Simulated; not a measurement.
# AlH₄NF₄: do the settings matter for the field gradients?

This input was run with an electronic-structure code:

```yaml
crystal:
  lattice:
    - [5.0564, 0.0, 0.0]
    - [0.0, 5.0564, 0.0]
    - [0.0, 0.0, 12.7113]
  atoms:
    - { symbol: Al, position: [0.0, 0.5, 0.0] }
    - { symbol: Al, position: [0.5, 0.0, 0.5] }
    - { symbol: Al, position: [0.5, 0.0, 0.0] }
    - { symbol: Al, position: [0.0, 0.5, 0.5] }
    - { symbol: H, position: [0.0012818936, 0.8316982858, 0.2034157404] }
    - { symbol: H, position: [0.1683017142, 0.0012818936, 0.7034157404] }
    - { symbol: H, position: [0.9987181064, 0.1683017142, 0.2034157404] }
    - { symbol: H, position: [0.8316982858, 0.9987181064, 0.7034157404] }
    - { symbol: H, position: [0.5012818936, 0.6683017142, 0.7965842596] }
    - { symbol: H, position: [0.6683017142, 0.4987181064, 0.2965842596] }
    - { symbol: H, position: [0.4987181064, 0.3316982858, 0.7965842596] }
    - { symbol: H, position: [0.3316982858, 0.5012818936, 0.2965842596] }
    - { symbol: H, position: [0.9987181064, 0.1683017142, 0.7965842596] }
    - { symbol: H, position: [0.8316982858, 0.9987181064, 0.2965842596] }
    - { symbol: H, position: [0.0012818936, 0.8316982858, 0.7965842596] }
    - { symbol: H, position: [0.1683017142, 0.0012818936, 0.2965842596] }
    - { symbol: H, position: [0.4987181064, 0.3316982858, 0.2034157404] }
    - { symbol: H, position: [0.3316982858, 0.5012818936, 0.7034157404] }
    - { symbol: H, position: [0.5012818936, 0.6683017142, 0.2034157404] }
    - { symbol: H, position: [0.6683017142, 0.4987181064, 0.7034157404] }
    - { symbol: "N", position: [0.0, 0.0, 0.25] }
    - { symbol: "N", position: [0.0, 0.0, 0.75] }
    - { symbol: "N", position: [0.5, 0.5, 0.75] }
    - { symbol: "N", position: [0.5, 0.5, 0.25] }
    - { symbol: F, position: [0.0, 0.5, 0.1408119035] }
    - { symbol: F, position: [0.5, 0.0, 0.6408119035] }
    - { symbol: F, position: [0.5, 0.0, 0.8591880965] }
    - { symbol: F, position: [0.0, 0.5, 0.3591880965] }
    - { symbol: F, position: [0.0, 0.5, 0.8591880965] }
    - { symbol: F, position: [0.5, 0.0, 0.3591880965] }
    - { symbol: F, position: [0.5, 0.0, 0.1408119035] }
    - { symbol: F, position: [0.0, 0.5, 0.6408119035] }
    - { symbol: F, position: [0.3045838993, 0.3041746459, 0.0] }
    - { symbol: F, position: [0.6958253541, 0.3045838993, 0.5] }
    - { symbol: F, position: [0.6954161007, 0.6958253541, 0.0] }
    - { symbol: F, position: [0.3041746459, 0.6954161007, 0.5] }
    - { symbol: F, position: [0.8045838993, 0.1958253541, 0.0] }
    - { symbol: F, position: [0.1958253541, 0.1954161007, 0.5] }
    - { symbol: F, position: [0.1954161007, 0.8041746459, 0.0] }
    - { symbol: F, position: [0.8041746459, 0.8045838993, 0.5] }
kpoints:
  mp_grid: { grid: [4, 4, 2], shift: [0.5, 0.5, 0.5] }
scf:
  occupations: { method: fermi_dirac, width: 0.02 }
hamiltonian:
  xc: pbe
  pseudopotentials: { kind: paw }
output:
  forces: true
  stress: true
  populations: true
  efg:
    quadrupole_moments_barn: { Al: 0.1466, H: 0.00285783, "N": 0.02044 }
    contact_densities: true
total_charge: 1
```

It converged. Of its output the block on the nuclei alone is shown, without the SCF iterations, energies, forces and stress (one atom of each set):

```
--- PAW observables at the nuclei: V_zz in 10²¹ V/m², potentials from the cell's mean, atoms counted from 1 ---
  atom   1  Al V_zz =    -1.862643   η = 0.0366   by run symmetry: allowed   C_q = -6.6026 MHz
            electrostatic potential = -1223.670182 V   contact ρ = 10076.804947 e/Å³
  atom   5  H  V_zz =    +2.795241   η = 0.0152   by run symmetry: allowed   C_q = +0.1932 MHz
            electrostatic potential = -35.900731 V   contact ρ = 2.967463 e/Å³
  atom  21  N  V_zz =    -0.048768   η = 0.0000   by run symmetry: allowed   C_q = -0.0241 MHz
            electrostatic potential = -507.862366 V   contact ρ = 1410.736265 e/Å³
  atom  25  F  V_zz =    +3.799312   η = 0.5334   by run symmetry: allowed
            electrostatic potential = -734.612105 V   contact ρ = 3127.236934 e/Å³
  atom  33  F  V_zz =   +10.457338   η = 0.2806   by run symmetry: allowed
            electrostatic potential = -733.965443 V   contact ρ = 3125.785893 e/Å³
```

Question: Can these gradients be trusted, and how do they compare with a run on standard settings?

Answer: Only as results of these settings. Against the standard input the change is `kpoints.mp_grid.shift`: not typed → [0.5, 0.5, 0.5]; `total_charge`: not typed → 1. A site carries the number of its first atom; V_zz in 10²¹ V/m².

| site | V_zz standard | η standard | V_zz here | η here |
| --- | --- | --- | --- | --- |
| Al | -1.97 | 0.04 | -1.86 | 0.04 |
| H | 2.75 | 0.02 | 2.80 | 0.02 |
| N | -0.031 | 0.00 | -0.049 | 0.00 |
| F25 | 5.79 | 0.71 | 3.80 | 0.53 |
| F33 | 11.57 | 0.08 | 10.46 | 0.28 |

The largest change of V_zz is on F25, from 5.79 to 3.80. In per cent, |V_zz| changes by +2 on H, -34 to -10 on F (all sites that start above 2). Where |V_zz| stays above 0.1, η moves most on F33, from 0.08 to 0.28. The changed cell holds a charge of +1 on a uniform background, so it isn't the neutral crystal. It has an odd number of electrons and no spin polarisation, so the extra carrier is shared by both spins and spread out, where a real one carries spin and can localise. The gap no longer holds the Fermi energy in the changed run, so its gradients also hang on the k-mesh and the smearing.

On the reference run: The lattice is static: at room temperature ammonium may turn and average the couplings of its hydrogen.

Of two timed runs behind this (inputs of 40 atoms), the shorter took 25 s of wall time and the longer 2.4 min, on one thread of Intel Xeon Platinum 8259CL (Skylake/Cascade Lake). Launch command: `dft run input.yaml --threads 1 --pin off --max-ram 3072MiB --backend cpu --events-out ev --progress --plain --runs-dir out`. The hosts were shared with other jobs. The program was a development build.
